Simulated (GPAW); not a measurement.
# GdAlO3 (Pm-3m) in GPAW: settings compared

Aim: see how the results for GdAlO3 move with the level of theory and the settings. Levels: LDA, TASK, mBEEF. Tasks: band structure, equation of state.

Program: GPAW 26.7.0. These are calculated values, not measurements. Logs are shortened: lines on timing, memory, paths and dates and some standing lists are left out, and cuts for length are marked. The log counts tension as positive stress, the text compression.

### Step 1. The structure

Symmetry: Pm-3m, No. 221, cubic system. Conventional cell: a = 3.735 Å, b = 3.735 Å, c = 3.735 Å, α = 90.00°, β = 90.00°, γ = 90.00°. Around Gd (site symmetry m-3m) lie 12 O at 2.64 Å. Al (site symmetry m-3m) is surrounded by 6 O at 1.87 Å. O (site symmetry 4/mmm) is surrounded by 2 Al at 1.87 Å.

The cell comes from a database or a generator and needn't be the stable form of this composition.

### Step 2. Band structure, LDA, collinear spin, ferromagnetic start

Input file run.py:

```python
from ase import Atoms
from ase.dft.bandgap import bandgap
from ase.io import write
from ase.units import GPa
from gpaw import GPAW, PW

atoms = Atoms(['Gd', 'Al', 'O', 'O', 'O'],
              cell=[[3.735328, 0.0, 0.0],
                    [0.0, 3.735328, 0.0],
                    [0.0, 0.0, 3.735328]],
              scaled_positions=[[0.0, 0.0, 0.0],
                                [0.5, 0.5, 0.5],
                                [0.5, 0.5, 0.0],
                                [0.5, 0.0, 0.5],
                                [0.0, 0.5, 0.5]],
              pbc=True)
atoms.set_initial_magnetic_moments([7.0, 0.0, 0.0, 0.0, 0.0])

calc = GPAW(mode=PW(800),
            xc='LDA',
            kpts={'size': (6, 6, 6), 'gamma': True},
            occupations={'name': 'fermi-dirac', 'width': 0.05},
            nbands=38,
            convergence={'density': 1e-05, 'energy': 1e-05},
            maxiter=150,
            txt='gpaw.txt')
atoms.calc = calc
energy = atoms.get_potential_energy()
forces = atoms.get_forces()
stress = atoms.get_stress()
calc.write('gs.gpw')
write('result.traj', atoms)
print(f'Energy: {energy:.6f} eV')
print('Forces (eV/A):')
print(forces.round(4))
print('Stress (GPa):', (stress / GPa).round(3))
print('Moments:', calc.get_magnetic_moments().round(3))
print('Fermi level:', round(calc.get_fermi_level(), 4), 'eV')
print(f'Gap: {bandgap(calc)[0]:.4f} eV, direct: {bandgap(calc, direct=True)[0]:.4f} eV')

path = atoms.cell.bandpath('GXMGRX,MR', npoints=100, eps=1e-4)
bs_calc = calc.fixed_density(kpts=path, symmetry='off', nbands=54,
                             convergence={'bands': 'CBM+6.0', 'eigenstates': 1e-6}, txt='bands.txt')
bs = bs_calc.band_structure()
bs.write('bs.json')
print(f'Gap on the path: {bandgap(bs_calc)[0]:.4f} eV')
```

Potentials or basis: the program's PAW data sets (release 1.2.1) made for this functional, pw.

Started as:

```
$ OMP_NUM_THREADS=1 python run.py
```

gpaw.txt:

```text
__  _  _
 | _ |_)|_||  |
 |__||  | ||/\| - 26.7.0

Input parameters:
  mode=PW(ecut=800.0),
  convergence={'density': 1e-05, 'energy': 1e-05},
  kpts=MonkhorstPack(size=(6, 6, 6), gamma=True),
  maxiter=150,
  nbands=38,
  occupations=Occupations(name='fermi-dirac', width=0.05),
  xc=XC(name='LDA')

Diagonalizing LCAO Hamiltonian
Converting LCAO to pw mode
   .--------.
  /|        |
 * |        |
 |O|   Al   |
 | |  O     |
 | .--------.
 |/    O   /
 Gd-------*

Atoms  # Å, Bohr magnetons
|   | symbol |        x |        y |        z |    initial magnetic moments |
|---|--------|----------|----------|----------|-----------------------------|
| 0 |     Gd | 0.000000 | 0.000000 | 0.000000 | ( 0.0000,  0.0000,  7.0000) |
| 1 |     Al | 1.867664 | 1.867664 | 1.867664 | ( 0.0000,  0.0000,  0.0000) |
| 2 |      O | 1.867664 | 1.867664 | 0.000000 | ( 0.0000,  0.0000,  0.0000) |
| 3 |      O | 1.867664 | 0.000000 | 1.867664 | ( 0.0000,  0.0000,  0.0000) |
| 4 |      O | 0.000000 | 1.867664 | 1.867664 | ( 0.0000,  0.0000,  0.0000) |

Unit cell  # Å
| periodic |        x |        y |        z |  lengths |    angles |
|----------|----------|----------|----------|----------|-----------|
|      yes | 3.735328 | 0.000000 | 0.000000 | 3.735328 | 90.000000 |
|      yes | 0.000000 | 3.735328 | 0.000000 | 3.735328 | 90.000000 |
|      yes | 0.000000 | 0.000000 | 3.735328 | 3.735328 | 90.000000 |

Number of symmetries: 48
Symmetry operations  # r_c * U_cc + t_c -> r_c
|    | kind |            matrix            |
|----|------|------------------------------|
|  0 |  E   |  1, 0, 0,  0, 1, 0,  0, 0, 1 |
|  1 |  σ   |  1, 0, 0,  0, 1, 0,  0, 0,-1 |
|  2 |  σ   |  1, 0, 0,  0, 0, 1,  0, 1, 0 |
|  3 |  C4  |  1, 0, 0,  0, 0, 1,  0,-1, 0 |
|  4 |  C4  |  1, 0, 0,  0, 0,-1,  0, 1, 0 |
|  5 |  σ   |  1, 0, 0,  0, 0,-1,  0,-1, 0 |
|  6 |  σ   |  1, 0, 0,  0,-1, 0,  0, 0, 1 |
|  7 |  C2  |  1, 0, 0,  0,-1, 0,  0, 0,-1 |
|  8 |  σ   |  0, 1, 0,  1, 0, 0,  0, 0, 1 |
|  9 |  C2  |  0, 1, 0,  1, 0, 0,  0, 0,-1 |
| 10 |  C3  |  0, 1, 0,  0, 0, 1,  1, 0, 0 |
| 11 |  S6  |  0, 1, 0,  0, 0, 1, -1, 0, 0 |
| 12 |  S6  |  0, 1, 0,  0, 0,-1,  1, 0, 0 |
| 13 |  C3  |  0, 1, 0,  0, 0,-1, -1, 0, 0 |
| 14 |  C4  |  0, 1, 0, -1, 0, 0,  0, 0, 1 |
| 15 |  S4  |  0, 1, 0, -1, 0, 0,  0, 0,-1 |
| 16 |  C3  |  0, 0, 1,  1, 0, 0,  0, 1, 0 |
| 17 |  S6  |  0, 0, 1,  1, 0, 0,  0,-1, 0 |
| 18 |  σ   |  0, 0, 1,  0, 1, 0,  1, 0, 0 |
| 19 |  C4  |  0, 0, 1,  0, 1, 0, -1, 0, 0 |
| 20 |  C2  |  0, 0, 1,  0,-1, 0,  1, 0, 0 |
| 21 |  S4  |  0, 0, 1,  0,-1, 0, -1, 0, 0 |
| 22 |  S6  |  0, 0, 1, -1, 0, 0,  0, 1, 0 |
| 23 |  C3  |  0, 0, 1, -1, 0, 0,  0,-1, 0 |
| 24 |  S6  |  0, 0,-1,  1, 0, 0,  0, 1, 0 |
| 25 |  C3  |  0, 0,-1,  1, 0, 0,  0,-1, 0 |
| 26 |  C4  |  0, 0,-1,  0, 1, 0,  1, 0, 0 |
| 27 |  σ   |  0, 0,-1,  0, 1, 0, -1, 0, 0 |
| 28 |  S4  |  0, 0,-1,  0,-1, 0,  1, 0, 0 |
| 29 |  C2  |  0, 0,-1,  0,-1, 0, -1, 0, 0 |
| 30 |  C3  |  0, 0,-1, -1, 0, 0,  0, 1, 0 |
| 31 |  S6  |  0, 0,-1, -1, 0, 0,  0,-1, 0 |
| 32 |  C4  |  0,-1, 0,  1, 0, 0,  0, 0, 1 |
| 33 |  S4  |  0,-1, 0,  1, 0, 0,  0, 0,-1 |
| 34 |  S6  |  0,-1, 0,  0, 0, 1,  1, 0, 0 |
| 35 |  C3  |  0,-1, 0,  0, 0, 1, -1, 0, 0 |
| 36 |  C3  |  0,-1, 0,  0, 0,-1,  1, 0, 0 |
| 37 |  S6  |  0,-1, 0,  0, 0,-1, -1, 0, 0 |
| 38 |  σ   |  0,-1, 0, -1, 0, 0,  0, 0, 1 |
| 39 |  C2  |  0,-1, 0, -1, 0, 0,  0, 0,-1 |
| 40 |  σ   | -1, 0, 0,  0, 1, 0,  0, 0, 1 |
| 41 |  C2  | -1, 0, 0,  0, 1, 0,  0, 0,-1 |
| 42 |  C2  | -1, 0, 0,  0, 0, 1,  0, 1, 0 |
| 43 |  S4  | -1, 0, 0,  0, 0, 1,  0,-1, 0 |
| 44 |  S4  | -1, 0, 0,  0, 0,-1,  0, 1, 0 |
| 45 |  C2  | -1, 0, 0,  0, 0,-1,  0,-1, 0 |
| 46 |  C2  | -1, 0, 0,  0,-1, 0,  0, 0, 1 |
| 47 |  i   | -1, 0, 0,  0,-1, 0,  0, 0,-1 |

BZ-sampling:
  Number of BZ points: 216
  Number of IBZ points: 20

  Monkhorst-Pack size: [6, 6, 6]
  Monkhorst-Pack shift: [0.08333333333333333, 0.08333333333333333, 0.08333333333333333]

K-points  # in reciprocal-cell coordinates
|     |                                coordinates |     weight |
|-----|--------------------------------------------|------------|
|   0 | (  0.00000000,   0.00000000,   0.00000000) | 0.00462963 |
|   1 | (  0.16666667,   0.00000000,   0.00000000) | 0.02777778 |
|   2 | (  0.16666667,   0.16666667,   0.00000000) | 0.05555556 |
|   3 | (  0.16666667,   0.16666667,   0.16666667) | 0.03703704 |
|   4 | (  0.33333333,   0.00000000,   0.00000000) | 0.02777778 |
|   5 | (  0.33333333,   0.16666667,   0.00000000) | 0.11111111 |
|   6 | (  0.33333333,   0.16666667,   0.16666667) | 0.11111111 |
|   7 | (  0.33333333,   0.33333333,   0.00000000) | 0.05555556 |
|   8 | (  0.33333333,   0.33333333,   0.16666667) | 0.11111111 |
|   9 | (  0.33333333,   0.33333333,   0.33333333) | 0.03703704 |
| ... |                                            |            |
|  19 | (  0.50000000,   0.50000000,   0.50000000) | 0.00462963 |

Plane wave coefficients: 2721
Cutoff: 800.0 eV

Spin-components: 2 (collinear spins)
Bands:           38
Projectors:      28
Spin-degeneracy: 1
Datatype:        complex128

Parallelization:
  kpt:    1
  domain: 1
  band:   1

Density:
  Valence electrons: 39.0
  Components: 2
  Grid points: [25 25 25]
  Charge: 0.0  # |e|

Potential:
  Grid points: [25 25 25]

species:
  Gd:
    name:    Gadolinium
    Z:       64.0
    valence: 18
    core:    46
    charge:  0.0  # [|e|]
    compensation charges:
      type: gauss
      rc: 0.35  # [Å]
      lmax: 2
    cutoffs:
      filter: 1.17  # [Å]
      core: 1.83  # [Å]
    projectors
    | kind |    occ | energy [eV] | rcut [Å] |
    |------|--------|-------------|----------|
    |   5s |  2.000 |     -49.872 |    1.164 |
    |   6s |  2.000 |      -4.269 |    1.164 |
    |   5p |  6.000 |     -27.365 |    1.164 |
    |   6p |  0.000 |      -1.392 |    1.164 |
    |   5d |  1.000 |      -2.689 |    1.164 |
    |   4f |  7.000 |      -8.895 |    1.164 |
    |    d |        |      24.522 |    1.164 |
    |    f |        |      18.316 |    1.164 |

    Using partial waves for Gd as LCAO basis

  Al:
    name:    Aluminium
    Z:       13.0
    valence: 3
    core:    10
    charge:  0.0  # [|e|]
    compensation charges:
      type: gauss
      rc: 0.34  # [Å]
      lmax: 2
    cutoffs:
      filter: 1.91  # [Å]
      core: 2.36  # [Å]
    projectors
    | kind |    occ | energy [eV] | rcut [Å] |
    |------|--------|-------------|----------|
    |   3s |  2.000 |      -7.830 |    1.085 |
    |   3p |  1.000 |      -2.783 |    1.085 |
    |    s |        |      19.382 |    1.085 |
    |    p |        |      24.428 |    1.085 |
    |    d |        |       0.000 |    1.085 |

    Using partial waves for Al as LCAO basis

  O:
    name:    Oxygen
    Z:       8.0
    valence: 6
    core:    2
    charge:  0.0  # [|e|]
    compensation charges:
      type: gauss
      rc: 0.21  # [Å]
      lmax: 2
    cutoffs:
      filter: 1.17  # [Å]
      core: 0.83  # [Å]
    projectors
    | kind |    occ | energy [eV] | rcut [Å] |
    |------|--------|-------------|----------|
    |   2s |  2.000 |     -23.752 |    0.688 |
    |   2p |  4.000 |      -9.195 |    0.598 |
    |    s |        |       3.459 |    0.688 |
    |    p |        |      18.016 |    0.598 |
    |    d |        |       0.000 |    0.619 |

    Using partial waves for O as LCAO basis

Reference energy: -319158.165576  # eV

eigensolver:
  PPCG
  Converge bands: occupied
  niter=2

density mixing:
  MSR1-Mixer
  Pratt-step length: 0.05
  Maximum mixing coefficient: 0.75
  Old densities: 10
  SVD Regularization: 0.005
  Good broyden scale: 1.0
  Trust region scale: 1.0
  Backstep threshold: 4.0
  History deletion threshold: 6.0
  Fourier metric: weight=20.0, sigma=0.015

occupation numbers:
  Fermi-Dirac:
    width: 0.0500  # eV

poisson solver:
  ecut: 6400.0  # eV

xc functional:
  name: None

convergence criteria:
- Maximum integral of absolute [dens]ity change: 1e-05 electrons / valence electron
- Maximum [total energy] change in last 3 cyles: 1e-05 eV / valence electron
- Maximum integral of absolute [eigenst]ate change: 4e-08 eV^2 / valence electron
maximum number of iterations: 150

SCF iterations
|iter     | |      energy | eigst |  dens |  magmom |
|---------|-|-------------|-------|-------|---------|
|iter:   1| |  -65.246162 | +0.46 |       |  +6.9956|
|iter:   2| |  -59.126470 | -0.99 | -0.67 |  +6.9416|
|iter:   3| |  -56.001155 | -1.40 | -0.89 |  +6.9635|
|iter:   4| |  -53.232866 | -1.19 | -0.98 |  +6.9926|
|iter:   5| |  -52.801307 | -1.71 | -1.20 |  +7.0096|
|iter:   6| |  -52.795309 | -2.38 | -1.33 |  +7.0057|
|iter:   7| |  -52.777209 | -2.27 | -1.49 |  +7.0092|
|iter:   8| |  -52.770180 | -4.13 | -1.90 |  +7.0000|
|iter:   9| |  -52.767280 | -4.32 | -2.03 |  +6.9839|
|iter:  10| |  -52.762260 | -4.03 | -2.37 |  +6.9803|
|iter:  11| |  -52.762783 | -5.55 | -2.55 |  +6.9827|
|iter:  12| |  -52.761469 | -4.19 | -2.61 |  +6.9842|
|iter:  13| |  -52.761532 | -5.37 | -2.82 |  +6.9971|
|iter:  14| |  -52.761538c| -6.52 | -3.31 |  +6.9994|
|iter:  15| |  -52.761541c| -7.08 | -3.77 |  +7.0001|
|iter:  16| |  -52.761541c| -7.64c| -4.50 |  +7.0000|
|iter:  17| |  -52.761541c| -7.77c| -5.09c|  +7.0000|

Converged in 17 steps
Energy contributions relative to reference atoms: (reference = -319158.165576)

Energy contributions:
  Kinetic:          70.566518
  Coulomb:         -66.055663
  Zero:              0.057527
  External:          0.000000
  Xc:              -57.329923
  Entropy:          -0.000000
  Spinorbit:         0.000000
  ----------------------------
  Free energy:     -52.761541
  Extrapolated:    -52.761541

dipole moment: (-31.188878, -31.188878, -31.188878)  # |e|*Ang

Total magnetic moment: (0.000000, 0.000000, 7.000005)

Local magnetic moments
|        x |        y |         z |
|----------|----------|-----------|
| 0.000000 | 0.000000 |  6.843604 |  # Gd   0
| 0.000000 | 0.000000 | -0.000384 |  # Al   1
| 0.000000 | 0.000000 |  0.006256 |  # O    2
| 0.000000 | 0.000000 |  0.006256 |  # O    3
| 0.000000 | 0.000000 |  0.006256 |  # O    4

Fermi level: 9.745
Eigenvalues  # (at kpt = [0.000, 0.000, 0.000])
| band index |      eig [eV] | occ [0-1] |      eig [eV] | occ [0-1] |
|------------|---------------|-----------|---------------|-----------|
|          0 |       -34.822 |     1.000 |       -31.893 |     1.000 |
|        ... |               |           |               |           |
|         12 |         5.527 |     1.000 |         7.183 |     1.000 |
|         13 |         5.846 |     1.000 |         8.317 |     1.000 |
|         14 |         5.949 |     1.000 |         8.317 |     1.000 |
|         15 |         5.949 |     1.000 |         8.317 |     1.000 |
|         16 |         5.949 |     1.000 |        10.838 |     0.000 |
|         17 |         7.779 |     1.000 |        10.970 |     0.000 |
|         18 |         7.779 |     1.000 |        10.970 |     0.000 |
|         19 |         7.779 |     1.000 |        10.970 |     0.000 |
|         20 |         8.304 |     1.000 |        11.180 |     0.000 |
|         21 |         8.304 |     1.000 |        11.180 |     0.000 |
|         22 |         8.304 |     1.000 |        11.180 |     0.000 |
|         23 |        11.566 |     0.000 |        12.221 |     0.000 |
|         24 |        11.566 |     0.000 |        12.221 |     0.000 |
|         25 |        13.563 |     0.000 |        14.384 |     0.000 |
|         26 |        13.563 |     0.000 |        14.384 |     0.000 |
|        ... |               |           |               |           |
|         37 |        32.523 |     0.000 |        32.998 |     0.000 |

Gap: 1.790 eV
Transition (v -> c):
  (s=0, k=19, n=22, [0.50, 0.50, 0.50]) -> (s=1, k=10, n=16, [0.50, 0.00, 0.00])
Direct/indirect transitions are different
Direct gap: 1.843 eV
Transition at: (s=0->1, k=19, n=22, [0.50, 0.50, 0.50])

Forces  # eV/Ang
|        x |        y |        z |
|----------|----------|----------|
|  0.00000 |  0.00000 |  0.00000 |  # Gd   0
| -0.00000 | -0.00000 | -0.00000 |  # Al   1
|  0.00000 |  0.00000 | -0.00000 |  # O    2
| -0.00000 | -0.00000 |  0.00000 |  # O    3
| -0.00000 |  0.00000 |  0.00000 |  # O    4

Stress tensor  # eV/Ang^3
|        x |        y |        z |
|----------|----------|----------|
| 0.068633 | 0.000000 | 0.000000 |
| 0.000000 | 0.068633 | 0.000000 |
| 0.000000 | 0.000000 | 0.068633 |

# Writing to gs.gpw (mode='')
```

Run time: 4.7 min. Hardware: 1 thread of Arm Neoverse V2, shared host; peak memory 0.89 GiB.

Results:

```yaml
Free_energy: -52.7615 eV
Pressure: -11.0 GPa
Band_gap_on_the_k_mesh: 1.79 eV, indirect (least direct gap 1.84 eV)
Band_gap_along_the_path: 1.79 eV, indirect (least direct gap 1.84 eV)
Net_moment: 7.00 μB per cell
Site_moments: Gd +6.84; Al -0.00; O +0.01 μB
```

Levels at the corners of the path, in eV from the valence-band top:
Spin up:
| point | band 20 | band 21 | band 22 | band 23 | band 24 | band 25 | band 26 | band 27 |
| --- | --- | --- | --- | --- | --- | --- | --- | --- |
| Γ | -1.17 | -0.65 | -0.65 | -0.65 | 2.62 | 2.62 | 4.61 | 4.61 |
| X | -1.85 | -1.85 | -1.47 | -1.47 | 5.06 | 5.14 | 5.34 | 7.41 |
| M | -2.03 | -2.03 | -1.89 | -0.38 | 5.50 | 5.56 | 7.35 | 7.35 |
| Γ | -1.17 | -0.65 | -0.65 | -0.65 | 2.62 | 2.62 | 4.61 | 4.61 |
| R | -1.86 | 0.00 | 0.00 | 0.00 | 4.61 | 4.61 | 4.61 | 6.71 |
| X | -1.85 | -1.85 | -1.47 | -1.47 | 5.06 | 5.14 | 5.34 | 7.41 |
| M | -2.03 | -2.03 | -1.89 | -0.38 | 5.50 | 5.56 | 7.35 | 7.35 |
| R | -1.86 | 0.00 | 0.00 | 0.00 | 4.61 | 4.61 | 4.61 | 6.71 |
Spin down:
| point | band 13 | band 14 | band 15 | band 16 | band 17 | band 18 | band 19 | band 20 |
| --- | --- | --- | --- | --- | --- | --- | --- | --- |
| Γ | -1.77 | -0.63 | -0.63 | -0.63 | 1.89 | 2.02 | 2.02 | 2.02 |
| X | -2.29 | -2.29 | -1.40 | -1.40 | 1.79 | 1.84 | 1.92 | 1.93 |
| M | -2.15 | -2.15 | -1.88 | -0.32 | 1.80 | 1.80 | 1.92 | 1.92 |
| Γ | -1.77 | -0.63 | -0.63 | -0.63 | 1.89 | 2.02 | 2.02 | 2.02 |
| R | -1.84 | -0.32 | -0.32 | -0.32 | 1.84 | 1.84 | 1.84 | 1.95 |
| X | -2.29 | -2.29 | -1.40 | -1.40 | 1.79 | 1.84 | 1.92 | 1.93 |
| M | -2.15 | -2.15 | -1.88 | -0.32 | 1.80 | 1.80 | 1.92 | 1.92 |
| R | -1.84 | -0.32 | -0.32 | -0.32 | 1.84 | 1.84 | 1.84 | 1.95 |

Caveat: one-centre terms of the f shell are cut off; spin-orbit coupling is left out, which moves the levels of the heavy elements; a cell with one magnetic atom can't hold antiferromagnetic order, which such compounds often take; without U or exact exchange the f levels are misplaced, which can shift volumes. Expect the measured gap to be larger: semilocal functionals such as LDA lack the derivative discontinuity.

### Step 3. Equation of state, LDA, collinear spin, ferromagnetic start

Input file run.py:

```python
from ase import Atoms
from ase.eos import EquationOfState
from ase.io import Trajectory
from ase.units import GPa
from gpaw import GPAW, PW

atoms = Atoms(['Gd', 'Al', 'O', 'O', 'O'],
              cell=[[3.735328, 0.0, 0.0],
                    [0.0, 3.735328, 0.0],
                    [0.0, 0.0, 3.735328]],
              scaled_positions=[[0.0, 0.0, 0.0],
                                [0.5, 0.5, 0.5],
                                [0.5, 0.5, 0.0],
                                [0.5, 0.0, 0.5],
                                [0.0, 0.5, 0.5]],
              pbc=True)
atoms.set_initial_magnetic_moments([7.0, 0.0, 0.0, 0.0, 0.0])

traj = Trajectory('eos.traj', 'w')
volumes, energies = [], []
for x in [0.94, 0.96, 0.98, 1.0, 1.02, 1.04, 1.06]:
    a = atoms.copy()
    a.set_cell(atoms.cell * x**(1 / 3), scale_atoms=True)
    calc = GPAW(mode=PW(800),
                xc='LDA',
                kpts={'size': (6, 6, 6), 'gamma': True},
                occupations={'name': 'fermi-dirac', 'width': 0.05},
                nbands=38,
                convergence={'density': 1e-05, 'energy': 1e-05},
                maxiter=150,
                txt=f'eos-{x:.2f}.txt')
    a.calc = calc
    energies.append(a.get_potential_energy(force_consistent=True))
    volumes.append(a.get_volume())
    p = -a.get_stress()[:3].mean() / GPa
    calc.write(f'eos-{x:.2f}.gpw')
    traj.write(a)
    print(f'{x:.2f} {volumes[-1]:10.4f} A^3 {energies[-1]:14.6f} eV {p:9.3f} GPa', flush=True)

v0, e0, B = EquationOfState(volumes, energies, eos='birchmurnaghan').fit()
print(f'V0 = {v0:.4f} A^3, E0 = {e0:.6f} eV, B0 = {B / GPa:.2f} GPa')
```

Potentials or basis: the program's PAW data sets (release 1.2.1) made for this functional, pw.

Started as:

```
$ OMP_NUM_THREADS=1 python run.py
```

Run time: 12 min. Hardware: 1 thread of Arm Neoverse V2, shared host; peak memory 0.69 GiB.

Results (log left out):

- Equilibrium volume: 9.90 Å³/atom
- Bulk modulus: 233 GPa
- Pressure derivative of the bulk modulus: 4.3

Energy against volume, from the lowest point:
| volume (Å³/atom) | energy (meV/atom) |
| --- | --- |
| 9.798 | 0.00 |
| 10.007 | 0.12 |
| 10.215 | 6.26 |
| 10.424 | 17.79 |
| 10.632 | 34.15 |
| 10.841 | 54.82 |
| 11.049 | 79.34 |

Caveat: one-centre terms of the f shell are cut off; spin-orbit coupling is left out, which moves the levels of the heavy elements; without U or exact exchange the f levels are misplaced, which can shift volumes. The state reached can hang on the start; a lower one may exist.

(Continued in part 2 of 2.)
